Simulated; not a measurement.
**AlP with Sn replacing P — Sn-119 Mössbauer parameters**

Cell: a supercell of AlP (zinc blende type, F-43m) built from an entry of the Crystallography Open Database (COD) (the entry's cell lengths or inner coordinates differ somewhat from later room-temperature determinations), with all atoms left at the host's positions.

Space group F-43m (No. 216); a = 16.3530 Å.

| site | Wyckoff | site symmetry | x | y | z |
| --- | --- | --- | --- | --- | --- |
| Al1 | 16e | .3m | 0.4167 | 0.0833 | 0.4167 |
| Al3 | 24g | 2.mm | 0.7500 | 0.0833 | 0.7500 |
| Al5 | 48h | ..m | 0.7500 | 0.9167 | 0.5833 |
| Al14 | 4d | -43m | 0.7500 | 0.7500 | 0.7500 |
| Al18 | 16e | .3m | 0.0833 | 0.5833 | 0.9167 |
| Sn | 4a | -43m | 0.5000 | 0.0000 | 0.5000 |
| P29 | 48h | ..m | 0.6667 | 0.0000 | 0.6667 |
| P32 | 16e | .3m | 0.8333 | 0.8333 | 0.6667 |
| P36 | 16e | .3m | 0.1667 | 0.6667 | 0.8333 |
| P42 | 24f | 2.mm | 0.0000 | 0.6667 | 0.0000 |

One atom of each set is listed; the run and its k-mesh use a cell of 54 atoms with edges of 11.56, 11.56, 11.56 Å.

Level of theory: DFT, PBE, plane waves and PAW, scalar-relativistic, 420 eV cutoff, Γ-centred 2×2×2 k-points, Fermi–Dirac smearing 0.01 eV, cell charge -1.

Isomer shifts (against SnO₂) follow from the electron density at the nucleus, δ = α(ρ − ρ₀), with α = 0.099 mm s⁻¹ a₀³ and ρ₀ = 183191.44 a₀⁻³ from a line fitted to 8 measured compounds at this level of theory (rms miss 0.12 mm/s). ΔE_Q = ½eQV_zz(1 + η²/3)^½ with Q = -0.132 b for the 23.9 keV state.

(1) Give the isomer shift and quadrupole splitting of each Sn site.

Results:

(1) 

```tsv
site	atoms	first shell	ρ − ρ₀ (a₀⁻³)	δ (mm/s)	ΔE_Q (mm/s)	η
Sn	1	4 Al at 2.36 Å	17.2	1.70	0.00	–
```

The shift of Sn is in the range of covalently or intermetallically bonded tin.

The defect repeats with the cell of 54 atoms, so it feels its images: sites between two images don't show the values beside a lone defect, and zeros or small values of η there can come from the images' arrangement. A uniform background compensates the cell's charge. The neighbours have not yet relaxed around the defect (largest force 2.1 eV/Å), so a real crystal will differ.

The run took 83 s of wall time (83 s of CPU time) and 1.6 GiB at its peak, on 1 thread of Arm Neoverse V1 (aarch64; 8 cores open to the job, memory cap 3.0 GiB, no GPU), a shared host with a load of 1.3 a core.
